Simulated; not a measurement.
Computed with DFT PBE, scalar-relativistic, plane waves, PAW. All cells share a 420 eV cutoff and Γ-centred k meshes spaced at most about 0.3 Å⁻¹ (2π included). No spin polarisation.

Temperature and zero-point effects are left out.

Two relaxed structures of KI:

A.

```xyz
2
Lattice="4.8916 0.0000 0.0000 -2.4458 4.2362 0.0000 0.0000 0.0000 4.4979" Properties=species:S:1:pos:R:3 pbc="T T T"
K     0.0000    0.0000    0.0000
I     2.4458    1.4121    2.2489
```

B.

```xyz
2
Lattice="4.3400 0.0000 0.0000 0.0000 4.3400 0.0000 0.0000 0.0000 4.3400" Properties=species:S:1:pos:R:3 pbc="T T T"
K     0.0000    0.0000    0.0000
I     2.1700    2.1700    2.1700
```

Question: Which form is favoured at zero pressure, and by what margin per atom?

Answer: A is lower, by 26 meV/atom. A has the tungsten carbide type, space group P-6m2 (No. 187), 46.6 Å³/atom and a gap of 3.63 eV on its mesh; B has the caesium chloride type, space group Pm-3m (No. 221), 40.9 Å³/atom and a gap of 3.25 eV. Counting I atoms around K (those within 1.25 times the shortest such distance or 1.15 times the sum of covalent radii), A has K 6 and B has K 8. The lower one is the more open, so pressure narrows the difference. Origin: A, invented; B, reached from a Materials Project cell, among other starts. The lowest form computed isn't among them: it has the rock salt type, space group Fm-3m (No. 225), 46.2 Å³/atom, is reached from a cell as deposited in COD and lies 44 meV/atom below the best shown. Checks on B: no imaginary mode on a 1×1×2 q mesh.

Spin–orbit coupling, which can matter for I, is left out. Kohn–Sham gaps at this level usually fall short of measured ones. The missing spin–orbit coupling can work the other way here. Cells relaxed within their symmetry can be saddle points. Some structure types and database cells were kept out of the candidates from the start, so a known form may be missing.
